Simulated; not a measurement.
Computed with an electronic-structure code (plane waves, PAW, 500 eV cutoff): r²SCAN, scalar-relativistic, collinear spin, 8×6×4 k-mesh, Gaussian smearing of 0.05 eV; PAW files: the program's generated set soft_2.

The calculation on CrSX, where X is one element, gave:

```
Space group                                           : Pmmn (No. 59)
Conventional cell                                     : a = 3.539 Å, b = 4.757 Å, c = 8.397 Å, α = 90.00°, β = 90.00°, γ = 90.00°
Volume                                                : 23.56 Å³/atom
Band gap                                              : 0.99 eV
Smallest direct gap                                   : 0.99 eV (over both spins)
Magnetic state                                        : ferromagnetic
Site spin moments                                     : Cr 2.79; S -0.12 μB
Spin moment of the cell                               : 6.00 μB
Bader charges                                         : X -0.52; Cr 1.43; S -0.91 e
Formation energy from the elements (0 K, uncorrected) : -1.08 eV/atom
```

Sites: X on 2a, Cr on 2b, S on 2a.

Q: Which element is X?
A. As
B. Br
C. Rb
D. Se

A: B. X is Br, so the compound is CrSBr.

The chain of runs began from a structure of the Materials Project database, expanded in volume; all values here are this work's own. Such entries can be computed or ordered models and not known phases.

Semilocal functionals underestimate band gaps, commonly by a third or more. The run wasn't fully tested for a lower electronic state. Site moments are of spin, integrated over atomic spheres. The structure is built of weakly bound layers, and this functional has no dispersion term, so their spacing and all that hangs on it (volume, the soft elastic constants, low modes, dielectric constants) are poorly given.

Time and hardware: 5 of the runs behind this (inputs of 6 atoms) took 2 to 3 min of wall time each (median 2.7 min), on 4 threads of Arm Neoverse V2. Launch command: `dft run input.yaml --threads 4 --pin off --max-ram 7168MiB --backend cpu --events-out ev --progress --plain --runs-dir out`. The hosts were shared with other jobs. The program was a development build.
